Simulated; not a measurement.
**Relativity in TlF**

```xyz
2
Lattice="-1.8855 1.8855 3.0575 1.8855 -1.8855 3.0575 1.8855 1.8855 -3.0575" Properties=species:S:1:pos:R:3 pbc="T T T"
Tl    0.0000    0.0000    0.0000
F     0.0000    0.0000    3.0575
```

Atoms are numbered in the order listed.

The conventional cell has a = 3.771 Å, b = 3.771 Å, c = 6.115 Å, α = 90.00°, β = 90.00°, γ = 90.00°. Tl (atom 1) is surrounded by 6 F at 2.67 to 3.06 Å. F (atom 2) has 6 Tl at 2.67 to 3.06 Å as nearest neighbours.

The cell comes from COD entry 1542071, which wasn't checked; take it as a given geometry.

One fixed cell is solved with PBE by full-potential LAPW under different relativistic treatments. Pressure is positive in compression.

Numerical set-up: a Γ-centred 10×10×10 k mesh, Fermi–Dirac smearing of 0.02 eV, basis error target 0.25 meV/atom, no spin polarisation.

Gaps under 0.4 eV may close at points that the mesh misses.

| setting | P (GPa) | gap on the k mesh (eV) |
| --- | --- | --- |
| scalar-relativistic | 3.41 | 1.97 |
| non-relativistic | 4.12 | ? |
| with spin–orbit coupling | ? | 1.80 |
| scalar-relativistic, point nuclei | 3.41 | 1.98 |

(1) Fill in "gap on the k mesh (eV)" for the row "non-relativistic".

(2) Fill in "P (GPa)" for the row "with spin–orbit coupling".

## Answers

(1) 0.14.

(2) 3.20.

Run times: 4 timed runs behind this (inputs of 2 atoms) needed 17 s to 2.7 min of wall time each, on one thread of Intel Xeon 6975P-C (Granite Rapids), where recorded. Some hosts were shared, so the times are rough. The program was a development build.
